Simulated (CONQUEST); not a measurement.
**HfS2 under changes of volume**

One of the cells (23.157 Å³/atom); the others are scaled copies at fixed shape and fractional positions:

```xyz
6
Lattice="3.6397 0.0000 0.0000 0.0000 6.0556 0.0000 0.0000 0.0000 6.3041" Properties=species:S:1:pos:R:3 pbc="T T T"
Hf    0.0000    0.0000    0.0000
Hf    1.8198    0.0000    3.1520
S     0.0000    1.4294    4.2027
S     1.8198    1.4294    1.0507
S     0.0000    4.6262    2.1014
S     1.8198    4.6262    5.2534
```

The cell is a database's computed one.

- Program: CONQUEST 1.3
- Functional: PBEsol
- Potentials or basis: PseudoDojo NC PBEsol, DZP, grid of 36 × 60 × 60 points
- k mesh: 7 × 5 × 4
- Occupations: fermi-dirac, width 0.05 eV
- Spin: no spin polarisation

```csv
volume (Å³/atom),energy over the lowest point (meV/atom),pressure (GPa),gap on the mesh (eV),largest force (eV/Å)
21.768,14.86,4.9,0.92,0.945
22.231,?,?,?,?
22.694,0.00,0.3,0.97,0.360
23.157,2.01,-1.7,0.99,0.101
23.620,9.39,-3.4,1.01,0.134
24.084,21.49,-4.9,1.03,0.353
24.547,37.94,-6.4,1.05,0.564
```

**Question.** What does the run at 22.231 Å³/atom give?

**Answer.** Energy over the lowest point 4.09 meV/atom; pressure 2.6 GPa; gap on the mesh 0.95 eV; largest force 0.648 eV/Å.

Worked out: A Birch-Murnaghan fit of order 3 (a polynomial in V^(-2/3)) to the other rows has its minimum at 22.76 Å³/atom with B0 = V·E''(V) = 101 GPa and B' = 4.7 at fixed shape and positions, which overstates the stiffness. It gives 4.05 meV/atom at 22.231 Å³/atom, against the run's 4.09, and -dE/dV = 2.5 GPa, against 2.6. A straight line through the other rows of the gap, of slope 1.07 eV per unit of ln V, gives 0.94 eV, against the run's 0.95.

Energies are extrapolated to zero smearing.

Caveats: spin-orbit coupling is left out, which moves the levels of the heavy elements; an odd mesh through Γ misses points on the zone boundary, where band edges often lie; this functional lacks dispersion, which binds the layers, so the pressure and a relaxed spacing across them are unreliable; the basis of atomic orbitals isn't converged, which shifts pressures, moduli and gaps.

Time and hardware: 7 timed runs behind this (PBEsol equation of state) took 37 to 41 s of wall time each (median 39 s), on one thread of AMD EPYC 9R45 (Zen 5). Launch command: `Conquest`. The hosts were shared with other jobs, which can slow a run.
